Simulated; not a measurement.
## EuZn2Sb2

Computed with an electronic-structure code (plane waves, PAW, 420 eV cutoff): PBE+U (U_eff = 6 eV on Eu 4f), scalar-relativistic, collinear spin, Γ-centred 6×6×4 mesh, 0.05 eV Gaussian smearing; PAW files: the program's generated set soft_2.

```
Eu Sb Zn
1.0
     4.55914    0.00000    0.00000
    -2.27957    3.94833    0.00000
     0.00000    0.00000    7.59151
Eu Sb Zn
1 2 2
Direct
  0.00000 0.00000 0.00000
  0.66667 0.33333 0.73312
  0.33333 0.66667 0.26688
  0.66667 0.33333 0.36321
  0.33333 0.66667 0.63679
```

The chain of runs began from a structure of the Materials Project database, expanded in volume; all values here are this work's own. Such entries can be computed or ordered models and not known phases.

Magnetic state: ferromagnetic, site spin moments Eu 6.94 μB.

The run above is the reference. The same cell was run again with other input settings; several of them aren't fit for production, so the rows show the settings' effect and aren't properties of the material.

```tsv
keys changed	outcome	ΔE (meV/atom)	P (GPa)	gap on the mesh (eV)	cell moment (μB)	largest force component (eV/Å)	SCF iterations	rough core-seconds	new warnings
none (reference)	converged	0.0	0.0	metal	6.99	0.002	–	–	–
kpoints.mp_grid.grid: [6, 6, 4] → [9, 9, 6]; scf.initial_density.chi_scale: 0.1	converged	-2.3	-0.1	metal	6.99	0.016	14	180	–
scf.mixing.preconditioner: "resta"; scf.initial_density.chi_scale: 0.3; scf.occupations.width: 0.05 → 0.2	converged	0.1	0.0	metal	6.99	0.004	14	80	–
scf.occupations.method: "gaussian" → "fermi_dirac"; scf.occupations.width: 0.05 → 0.005	converged	0.0	0.0	metal	6.99	0.003	14	70	–
hamiltonian.dispersion: "d3bjatm"	converged	–	-2.1	metal	6.99	0.016	15	70	–
scf.mixing.preconditioner: "local_kerker"; scf.n_extra_bands: 32	converged	0.0	0.0	metal	6.99	0.002	15	110	–
basis.xc_grid: 2	converged	0.0	0.0	metal	6.99	0.002	15	80	–
```

ΔE is the energy with the smearing extrapolated to zero. It is left out where the change alters the Hamiltonian or the spin treatment. The varied runs start from atomic densities (corrected by the program's trained start where that serves), with the default search for lower states unless a row changes it, while the reference went on from a saved state, so a magnet may end in another state whatever the setting.

(1) What happens with these changes: scf.occupations.method: "gaussian" → "methfessel_paxton"; scf.occupations.width: 0.05 → 0.005?

Answer:

(1) outcome converged, ΔE (meV/atom) 0.0, P (GPa) 0.0, gap on the mesh (eV) metal, cell moment (μB) 6.99, largest force component (eV/Å) 0.003, SCF iterations 13, rough core-seconds 70.

The pair part of a dispersion correction pulls inward (a three-body part mostly pushes out), and in metals and ionic crystals with large ions it often overbinds.

2 further runs (cut off, refused for memory, with changed atoms or starts, or in doubt) are left out.

Of the reference: These numbers lack spin–orbit coupling. The run wasn't fully tested for a lower electronic state. Site moments are of spin, integrated over atomic spheres. Only parallel moments were tried, so the real magnetic order may be another.

Hardware used for the timed runs behind this: 4 threads of Arm Neoverse V1. The hosts were shared, and the program was a development build.
